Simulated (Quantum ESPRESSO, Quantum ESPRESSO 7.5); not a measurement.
# Pd(100) under a row of overlayers

Aim: how a monolayer of each of several elements shifts the work function of Pd(100).

Method: plane-wave DFT, PBE, GBRV ultrasoft pseudopotentials, in Quantum ESPRESSO 7.5.

**Measured values to reproduce.**

“Anisotropic work function of elemental crystals” (2019, arxiv:1902.07811) quotes from earlier work for Pd (clean (100) face): work function (clean (100) face) 5.48 eV.

## (1) The starting structure

The cell holds 5 atoms: 5 Pd. Its edges and angles: a = 2.751 Å, b = 2.751 Å, c = 23.780 Å, α = 90.0°, β = 90.0°, γ = 90.0°. It derives from Pd. Vacuum lies along c.

This is the clean slab. Each overlayer is one atom a surface cell, set on the hollow site and held there by symmetry.

## (2) Relaxation with pw.x, clean face, with nosym = False

A first try, with the settings that serve most slabs.

clean.relax.try.in reads:

```
&control
  prefix = 'clean.relax'
  outdir = './out'
  pseudo_dir = './pseudo'
  nstep = 40
  forc_conv_thr = 0.001
  calculation = 'relax'
/
&system
  ibrav = 0
  nat = 5
  ntyp = 1
  ecutwfc = 40
  ecutrho = 200
  occupations = 'smearing'
  smearing = 'mv'
  degauss = 0.02
/
&electrons
  conv_thr = 1e-07
  mixing_beta = 0.4
  electron_maxstep = 120
  mixing_mode = 'local-TF'
/
&ions
/
ATOMIC_SPECIES
  Pd  106.4200  pd_pbe_v1.4.uspp.F.UPF
CELL_PARAMETERS angstrom
  2.75064537881567 0.00000000000000 0.00000000000000
  0.00000000000000 2.75064537881567 0.00000000000000
  0.00000000000000 0.00000000000000 23.78000000000000
ATOMIC_POSITIONS crystal
  Pd  0.000000000000 0.000000000000 0.336417157275 0 0 0
  Pd  0.500000000000 0.500000000000 0.418208578638 0 0 0
  Pd  0.000000000000 0.000000000000 0.500000000000 0 0 0
  Pd  0.500000000000 0.500000000000 0.581791421362
  Pd  0.000000000000 0.000000000000 0.663582842725
K_POINTS automatic
  10 10 1 0 0 0
```

Run with:

```
OMP_NUM_THREADS=1 mpirun -n 4 pw.x -nk 4 -in clean.relax.try.in > clean.relax.try.out
```

The log of the run:

```text
Program PWSCF v.7.5 starts
[citation notice left out]

     Parallel version (MPI & OpenMP), running on       4 processor cores
     Number of MPI processes:                 4
     Threads/MPI process:                     1

     MPI processes distributed on     1 nodes
[...]
Current dimensions of program PWSCF are:
     Max number of different atomic species (ntypx) = 10
     Max number of k-points (npk) =  40000
     Max angular momentum in pseudopotentials (lmaxx) =  4
     Message from routine setup:
     using ibrav=0 with symmetry is DISCOURAGED, use correct ibrav instead

     K-points division:     npool     =       4
     Subspace diagonalization in iterative solution of the eigenvalue problem:
     a serial algorithm will be used

     G-vector sticks info
     --------------------
     sticks:   dense  smooth     PW     G-vecs:    dense   smooth      PW
     Sum         429     349    109                58047    41649    7523

     Using Slab Decomposition

     bravais-lattice index     =            0
     lattice parameter (alat)  =       5.1980  a.u.
     unit-cell volume          =    1214.1649 (a.u.)^3
     number of atoms/cell      =            5
     number of atomic types    =            1
     number of electrons       =        80.00
     number of Kohn-Sham states=           48
     kinetic-energy cutoff     =      40.0000  Ry
     charge density cutoff     =     200.0000  Ry
     scf convergence threshold =      1.0E-07
     mixing beta               =       0.4000
     number of iterations used =            8  local-TF  mixing
     energy convergence thresh.=      1.0E-04
     force convergence thresh. =      1.0E-03
     Exchange-correlation=  SLA  PW   PBX  PBC
                           (   1   4   3   4   0   0   0)
     nstep                     =           40

[...]
PseudoPot. # 1 for Pd read from file:
     ./pseudo/pd_pbe_v1.4.uspp.F.UPF
     Pseudo is Ultrasoft + core correction, Zval = 16.0
     Generated by new atomic code, or converted to UPF format
     Using radial grid of  887 points,  6 beta functions with:
                l(1) =   0
                l(2) =   0
                l(3) =   1
                l(4) =   1
                l(5) =   2
                l(6) =   2
     Q(r) pseudized with  8 coefficients,  rinner =    1.130   1.130   1.130
                                                       1.130   1.130

     atomic species   valence    mass     pseudopotential
     Pd               16.00   106.42000     Pd( 1.00)

     16 Sym. Ops., with inversion, found

   Cartesian axes

     site n.     atom                  positions (alat units)
         1        Pd     tau(   1) = (   0.0000000   0.0000000   2.9084084  )
[...]
total energy              =    -993.32420674 Ry
     estimated scf accuracy    <       1.52746640 Ry

[...]
iteration # 12     ecut=    40.00 Ry     beta= 0.40
[...]
negative rho (up, down):  3.912E-01 0.000E+00

[...]
total energy              =    -993.40240292 Ry
     estimated scf accuracy    <       0.00000025 Ry

     iteration # 13     ecut=    40.00 Ry     beta= 0.40
[...]
negative rho (up, down):  3.912E-01 0.000E+00

[...]
End of self-consistent calculation

          k = 0.0000 0.0000 0.0000 (  5243 PWs)   bands (ev):

   -45.4006 -45.2294 -45.1839 -45.1839 -45.1201 -45.0746 -45.0746 -45.0473
   -45.0473 -44.6470 -44.6470 -44.6469 -44.6469 -44.5499 -44.5492  -2.0869
    -0.9785  -0.5544  -0.2862   0.1149   0.1784   0.2255   0.8281   1.4236
     1.7329   2.0166   2.0166   2.6726   2.6726   3.0030   3.0627   3.3582
     3.5046   3.5046   3.5339   3.8776   4.2239   4.3539   4.3539   4.3681
     4.5890   4.6699   4.8268   4.8268   6.2091   7.4487   9.4414   9.9844

[...]
the Fermi energy is     4.6758 ev

!    total energy              =    -993.40240300 Ry
     estimated scf accuracy    <       0.00000001 Ry
     smearing contrib. (-TS)   =       0.00254147 Ry
     internal energy E=F+TS    =    -993.40494447 Ry

     The total energy is F=E-TS. E is the sum of the following terms:
     one-electron contribution =   -8144.97183938 Ry
     hartree contribution      =    4100.91199642 Ry
     xc contribution           =    -156.72232388 Ry
     ewald contribution        =    3207.37722236 Ry

     convergence has been achieved in  13 iterations

     negative rho (up, down):  3.912E-01 0.000E+00

     Forces acting on atoms (cartesian axes, Ry/au):

     atom    1 type  1   force =     0.00000000    0.00000000   -0.00925648
     atom    2 type  1   force =     0.00000000    0.00000000   -0.00361891
     atom    3 type  1   force =     0.00000000    0.00000000    0.00000000
     atom    4 type  1   force =     0.00000000    0.00000000    0.00361891
     atom    5 type  1   force =     0.00000000    0.00000000    0.00925648

     Total force =     0.009939     Total SCF correction =     0.000190

     BFGS Geometry Optimization
     Energy error            =      7.0E-05 Ry
     Gradient error          =      9.3E-03 Ry/Bohr

     number of scf cycles    =   1
     number of bfgs steps    =   0

     energy             new  =    -993.4024030039 Ry

     new trust radius        =       0.0092564820 bohr
     new conv_thr            =       0.0000001000 Ry

ATOMIC_POSITIONS (crystal)
Pd               0.0000000000        0.0000000000        0.3364171573    0   0   0
Pd               0.5000000000        0.5000000000        0.4182085786    0   0   0
Pd               0.0000000000        0.0000000000        0.5000000000    0   0   0
Pd               0.5000000000        0.5000000000        0.5818719531
Pd               0.0000000000        0.0000000000        0.6637888276

 %%%%%%%%%%%%%%%%%%%%%%%%%%%%%%%%%%%%%%%%%%%%%%%%%%%%%%%%%%%%%%%%%%%%%%%%%%%%%%
     Error in routine checkallsym (1):
     some of the original symmetry operations not satisfied
 %%%%%%%%%%%%%%%%%%%%%%%%%%%%%%%%%%%%%%%%%%%%%%%%%%%%%%%%%%%%%%%%%%%%%%%%%%%%%%

     stopping ...
[the rest left out]
```

It took 42 s on 4 MPI ranks of Arm Neoverse V1, shared host; peak memory 0.54 GiB.

This try failed: “checkallsym (1): some of the original symmetry operations not satisfied”.

The message: “checkallsym (1): some of the original symmetry operations not satisfied”. The slab starts symmetric, and holding atoms on one side alone breaks that symmetry at the first step; without symmetry the check falls away, at the price of more k points.

## (3) Relaxing the ions, clean face

The run is repeated without symmetry.

The upper layers and the overlayer are relaxed in a plain periodic cell; the small field of the images is left in for this step. Atoms flagged 0 0 0 are held.

clean.relax.in, as its differences from the input of step 2:

```diff
@@ -17,2 +17,3 @@
   degauss = 0.02
+  nosym = .true.
 /
```

Run with:

```
OMP_NUM_THREADS=1 mpirun -n 4 pw.x -nk 4 -in clean.relax.in > clean.relax.out
```

The log of the run:

```text
[banner, memory and clock lines left out]
Program PWSCF v.7.5 starts
[citation notice left out]

[...]
bravais-lattice index     =            0
     lattice parameter (alat)  =       5.1980  a.u.
     unit-cell volume          =    1214.1649 (a.u.)^3
     number of atoms/cell      =            5
     number of atomic types    =            1
     number of electrons       =        80.00
     number of Kohn-Sham states=           48
     kinetic-energy cutoff     =      40.0000  Ry
     charge density cutoff     =     200.0000  Ry
     scf convergence threshold =      1.0E-07
     mixing beta               =       0.4000
     number of iterations used =            8  local-TF  mixing
     energy convergence thresh.=      1.0E-04
     force convergence thresh. =      1.0E-03
     Exchange-correlation=  SLA  PW   PBX  PBC
                           (   1   4   3   4   0   0   0)
     nstep                     =           40

[...]
PseudoPot. # 1 for Pd read from file:
     ./pseudo/pd_pbe_v1.4.uspp.F.UPF
     Pseudo is Ultrasoft + core correction, Zval = 16.0
     Generated by new atomic code, or converted to UPF format
     Using radial grid of  887 points,  6 beta functions with:
                l(1) =   0
                l(2) =   0
                l(3) =   1
                l(4) =   1
                l(5) =   2
                l(6) =   2
     Q(r) pseudized with  8 coefficients,  rinner =    1.130   1.130   1.130
                                                       1.130   1.130

     atomic species   valence    mass     pseudopotential
     Pd               16.00   106.42000     Pd( 1.00)

     No symmetry found

[...]
number of k points=    52  Marzari-Vanderbilt smearing, width (Ry)=  0.0200
[...]
Dense  grid:    58047 G-vectors     FFT dimensions: (  24,  24, 216)

     Smooth grid:    41649 G-vectors     FFT dimensions: (  24,  24, 192)

     Initial potential from superposition of free atoms

     starting charge      77.5000, renormalised to      80.0000

     negative rho (up, down):  3.886E-01 0.000E+00
     Starting wfcs are   60 randomized atomic wfcs

     per-process dynamical memory:    86.3 Mb

     Self-consistent Calculation

     iteration #  1     ecut=    40.00 Ry     beta= 0.40
     Davidson diagonalization with overlap
     ethr =  1.00E-02,  avg # of iterations =  7.1

     negative rho (up, down):  3.916E-01 0.000E+00

     total energy              =    -993.06134005 Ry
     estimated scf accuracy    <      18.70631434 Ry

     iteration #  2     ecut=    40.00 Ry     beta= 0.40
[...]
negative rho (up, down):  3.871E-01 0.000E+00

[...]
total energy              =    -993.32455444 Ry
     estimated scf accuracy    <       1.52922949 Ry

     iteration #  3     ecut=    40.00 Ry     beta= 0.40
[...]
negative rho (up, down):  3.890E-01 0.000E+00

[...]
total energy              =    -993.37393864 Ry
     estimated scf accuracy    <       0.35576858 Ry

     iteration #  4     ecut=    40.00 Ry     beta= 0.40
[...]
negative rho (up, down):  3.888E-01 0.000E+00

[...]
total energy              =    -993.40003983 Ry
     estimated scf accuracy    <       0.05558563 Ry

     iteration #  5     ecut=    40.00 Ry     beta= 0.40
[...]
negative rho (up, down):  3.903E-01 0.000E+00

[...]
total energy              =    -993.40223883 Ry
     estimated scf accuracy    <       0.00700873 Ry

     iteration #  6     ecut=    40.00 Ry     beta= 0.40
[...]
negative rho (up, down):  3.944E-01 0.000E+00

[...]
total energy              =    -993.40237252 Ry
     estimated scf accuracy    <       0.00072341 Ry

[...]
iteration # 11     ecut=    40.00 Ry     beta= 0.40
[...]
negative rho (up, down):  3.913E-01 0.000E+00

[...]
total energy              =    -993.40240406 Ry
     estimated scf accuracy    <       0.00000287 Ry

     iteration # 12     ecut=    40.00 Ry     beta= 0.40
[...]
negative rho (up, down):  3.912E-01 0.000E+00

[...]
total energy              =    -993.40240293 Ry
     estimated scf accuracy    <       0.00000055 Ry

     iteration # 13     ecut=    40.00 Ry     beta= 0.40
[...]
negative rho (up, down):  3.912E-01 0.000E+00

[...]
total energy              =    -993.40240297 Ry
     estimated scf accuracy    <       0.00000017 Ry

     iteration # 14     ecut=    40.00 Ry     beta= 0.40
[...]
negative rho (up, down):  3.912E-01 0.000E+00

[...]
End of self-consistent calculation

          k = 0.0000 0.0000 0.0000 (  5243 PWs)   bands (ev):

   -45.4006 -45.2294 -45.1838 -45.1838 -45.1201 -45.0746 -45.0746 -45.0473
   -45.0473 -44.6470 -44.6470 -44.6469 -44.6469 -44.5499 -44.5492  -2.0869
    -0.9785  -0.5544  -0.2862   0.1149   0.1783   0.2255   0.8280   1.4235
     1.7329   2.0166   2.0166   2.6725   2.6725   3.0030   3.0627   3.3582
     3.5046   3.5046   3.5339   3.8776   4.2239   4.3539   4.3539   4.3681
     4.5889   4.6698   4.8268   4.8268   6.2090   7.4487   9.4436   9.9858

          k = 0.0000 0.1000 0.0000 (  5229 PWs)   bands (ev):

   -45.3947 -45.2514 -45.1800 -45.1800 -45.1378 -45.0806 -45.0726 -45.0701
   -45.0474 -44.6672 -44.6671 -44.6456 -44.6456 -44.5479 -44.5475  -1.8564
    -0.7864  -0.4104  -0.1379   0.2276   0.3267   0.3973   0.9468   1.4798
     1.8336   1.9812   2.0631   2.3439   2.6212   2.8991   3.2707   3.2741
     3.2945   3.3589   3.4941   3.9168   3.9601   4.0719   4.1888   4.4558
     4.4790   4.6159   4.8503   5.0297   6.7738   8.1397   9.6476  10.2285

[...]
the Fermi energy is     4.6758 ev

!    total energy              =    -993.40240300 Ry
     estimated scf accuracy    <          9.5E-09 Ry
     smearing contrib. (-TS)   =       0.00254130 Ry
     internal energy E=F+TS    =    -993.40494430 Ry

     The total energy is F=E-TS. E is the sum of the following terms:
     one-electron contribution =   -8144.96999224 Ry
     hartree contribution      =    4100.91012121 Ry
     xc contribution           =    -156.72229563 Ry
     ewald contribution        =    3207.37722236 Ry

     convergence has been achieved in  14 iterations

     negative rho (up, down):  3.912E-01 0.000E+00

     Forces acting on atoms (cartesian axes, Ry/au):

     atom    1 type  1   force =     0.00000004   -0.00000005   -0.00924878
     atom    2 type  1   force =     0.00000002    0.00000009   -0.00361326
     atom    3 type  1   force =     0.00000007    0.00000024   -0.00000608
     atom    4 type  1   force =    -0.00000002   -0.00000026    0.00360915
     atom    5 type  1   force =    -0.00000011   -0.00000001    0.00925897

     Total force =     0.009938     Total SCF correction =     0.000324

     BFGS Geometry Optimization
     Energy error            =      7.0E-05 Ry
     Gradient error          =      9.3E-03 Ry/Bohr

     number of scf cycles    =   1
     number of bfgs steps    =   0

     energy             new  =    -993.4024030025 Ry

     new trust radius        =       0.0092589708 bohr
     new conv_thr            =       0.0000001000 Ry

ATOMIC_POSITIONS (crystal)
Pd               0.0000000000        0.0000000000        0.3364171573    0   0   0
Pd               0.5000000000        0.5000000000        0.4182085786    0   0   0
Pd               0.0000000000        0.0000000000        0.5000000000    0   0   0
Pd               0.4999999959        0.4999999507        0.5818717359
Pd              -0.0000000202       -0.0000000027        0.6637888829

[...]
NEW-OLD atomic charge density approx. for the potential

     negative rho (up, down):  3.908E-01 0.000E+00

     per-process dynamical memory:    91.6 Mb

     Self-consistent Calculation

     iteration #  1     ecut=    40.00 Ry     beta= 0.40
     Davidson diagonalization with overlap
     ethr =  1.00E-06,  avg # of iterations =  4.0

     negative rho (up, down):  3.908E-01 0.000E+00

     total energy              =    -993.40240721 Ry
     estimated scf accuracy    <       0.00385742 Ry

[...]
iteration #  8     ecut=    40.00 Ry     beta= 0.40
[...]
negative rho (up, down):  3.908E-01 0.000E+00

[...]
End of self-consistent calculation

[...]
the Fermi energy is     4.6779 ev

!    total energy              =    -993.40249962 Ry
     estimated scf accuracy    <       0.00000009 Ry
     smearing contrib. (-TS)   =       0.00254383 Ry
     internal energy E=F+TS    =    -993.40504345 Ry

     The total energy is F=E-TS. E is the sum of the following terms:
     one-electron contribution =   -8138.83147279 Ry
     hartree contribution      =    4097.84032629 Ry
     xc contribution           =    -156.72018156 Ry
     ewald contribution        =    3204.30628462 Ry

     convergence has been achieved in   8 iterations

     negative rho (up, down):  3.908E-01 0.000E+00

     Forces acting on atoms (cartesian axes, Ry/au):

     atom    1 type  1   force =     0.00000001   -0.00000001   -0.00926418
     atom    2 type  1   force =     0.00000004    0.00000000   -0.00357026
     atom    3 type  1   force =    -0.00000000   -0.00000001    0.00043287
     atom    4 type  1   force =     0.00000005    0.00000003    0.00384073
     atom    5 type  1   force =    -0.00000010   -0.00000003    0.00856084

     Total force =     0.009383     Total SCF correction =     0.000778
     Energy error            =      9.7E-05 Ry
     Gradient error          =      8.6E-03 Ry/Bohr

     number of scf cycles    =   2
     number of bfgs steps    =   1

     energy             old  =    -993.4024030025 Ry
     energy             new  =    -993.4024996213 Ry

     CASE: energy            _new < energy            _old

     WARNING: bfgs curvature condition failed, Theta= 0.848
     new trust radius        =       0.0101848678 bohr
     new conv_thr            =       0.0000000010 Ry

ATOMIC_POSITIONS (crystal)
Pd               0.0000000000        0.0000000000        0.3364171573    0   0   0
Pd               0.5000000000        0.5000000000        0.4182085786    0   0   0
Pd               0.0000000000        0.0000000000        0.5000000000    0   0   0
Pd               0.5000000018        0.4999999343        0.5819682474
Pd              -0.0000000432       -0.0000000075        0.6640155272

[...]
NEW-OLD atomic charge density approx. for the potential

     negative rho (up, down):  3.901E-01 0.000E+00

     per-process dynamical memory:    91.6 Mb

     Self-consistent Calculation

     iteration #  1     ecut=    40.00 Ry     beta= 0.40
     Davidson diagonalization with overlap
     ethr =  1.00E-06,  avg # of iterations =  4.1

     negative rho (up, down):  3.900E-01 0.000E+00

     total energy              =    -993.40240574 Ry
     estimated scf accuracy    <       0.00941096 Ry

[...]
iteration # 13     ecut=    40.00 Ry     beta= 0.40
[...]
negative rho (up, down):  3.900E-01 0.000E+00

[...]
End of self-consistent calculation

[...]
-45.0813 -44.8393 -44.7892 -44.7868 -44.7361 -44.
```

Run time: 13 min. Hardware: 4 MPI ranks; peak memory 0.66 GiB; 52 min of CPU time.

The steps of the relaxation:

```csv
step,energy less that of the first step (eV),largest force (eV/Å)
1,0.0000,0.2381
2,-0.0013,0.2201
3,-0.0027,0.2053
4,-0.0047,0.1814
5,-0.0073,0.1490
6,-0.0106,0.1039
7,-0.0140,0.0805
8,-0.0156,0.0470
9,-0.0157,0.0348
10,-0.0157,0.0134
```

The atoms that moved most (Å):

```csv
atom,dx,dy,dz,length
Pd5,0.000,0.000,0.111,0.111
Pd4,0.000,0.000,0.065,0.065
```

The relaxation lowers the energy by 3 meV an atom. On the free atoms the largest force ends at 0.013 eV/Å.

Read from the output:

* free energy: -13515.9440 eV
* Fermi energy: 4.664 eV

(Continued in part 2 of 12.)

[Logs are printed without paths, hosts, clocks, repeated set-up lines and the standing remarks that a program may print on its own settings, such as how far it seeks lower states.]

[Hosts, paths, dates, database ids (printed as entryN), source tags and the programs' standing remarks are cut or masked in the printed files.]

[Maps of the electrostatic potential energy from the unnamed code leave out the sawtooth potential of an applied field or a dipole correction, so their vacuum need not be flat; planar profiles and work functions include it.]
